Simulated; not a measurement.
The system is TeRh.

```
CELL_PARAMETERS angstrom
3.99000 0.00000 0.00000
-1.99500 3.45544 0.00000
0.00000 0.00000 5.66000
ATOMIC_POSITIONS crystal
Te 0.66667 0.33333 0.75000
Te 0.33333 0.66667 0.25000
Rh 0.00000 0.00000 0.50000
Rh 0.00000 0.00000 0.00000
```

Base run:

- Program: an electronic-structure code
- Functional: r2SCAN
- Potentials or basis: all-electron LAPW, scalar-relativistic
- Cutoff: 253 eV (chosen from the basis error)
- Basis error allowed: 0.002 eV/atom
- k mesh: 8 × 8 × 5
- Occupations: fermi-dirac, width 0.05 eV
- Spin: no spin polarisation

Its results: pressure 3.4 GPa.

The run is repeated on the same cell with these changes: functional from r2SCAN to PBEsol. What comes out?

Pressure -0.2 GPa.

Wall times with 4 atoms in the input: PBEsol band structure, 39 s; r2SCAN band structure, 44 s. They ran on 2 threads of Arm Neoverse V1. This isn't a like-for-like benchmark. The hosts were shared, and the program was a development build.
